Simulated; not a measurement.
Compressing Al2O3: a fit and a missing row

Al2O3, R3m, a = 3.003 Å, c = 17.340 Å. This isn't the usual stable structure of the compound. The program: r2SCAN, PAW, 500 eV, Γ-centred 12×12×12 mesh on 5 atoms, Gaussian smearing 0.02 eV; no spin polarisation. Shape and atoms are relaxed at each volume; pressure is positive in compression.

```tsv
V (Å³/atom)	P (GPa)
8.485	16.30
8.756	?
9.027	0.00
9.298	-6.48
9.568	-12.03
```

Q: Take V0 = 9.027 Å³/atom, fit the third-order Birch–Murnaghan form to the other rows, and predict the missing pressure.

A: With the Eulerian strain f = ½[(V0/V)^(2/3) − 1] and y = P/[3f(1 + 2f)^(5/2)], the form is the line y = B0 + 1.5 B0 (B0′ − 4) f. Rows (f, y): 0.02107, 232.6; -0.00976, 232.5; -0.01903, 232.2. Means f = -0.002573, y = 232.43; Σ(Δf)² = 0.0008815, ΣΔfΔy = 0.007301; the slope is their ratio. y = 232.5 + 8.283 f GPa, so B0 = 232.5 GPa and B0′ = 4 + 2 × (8.283)/(3 × 232.5) = 4.02. At V = 8.756, f = 0.01026, y = 232.58 and P = 7.53 GPa. The run gave 7.54 GPa, so the fit is 0.01 GPa too low, within twice the rms miss on the fitted rows (0.006 GPa).

Wall-clock times with 5 atoms in the input, where recorded: r2SCAN fixed-volume relaxation (4 runs), 1.9 to 3.3 min each; r2SCAN cell relaxation, 4.1 min. They ran on one thread of Intel Xeon at 2.7 GHz. The times give a sense of scale, and aren't a controlled comparison. The hosts were shared, so the times are rough. The program was a development build.
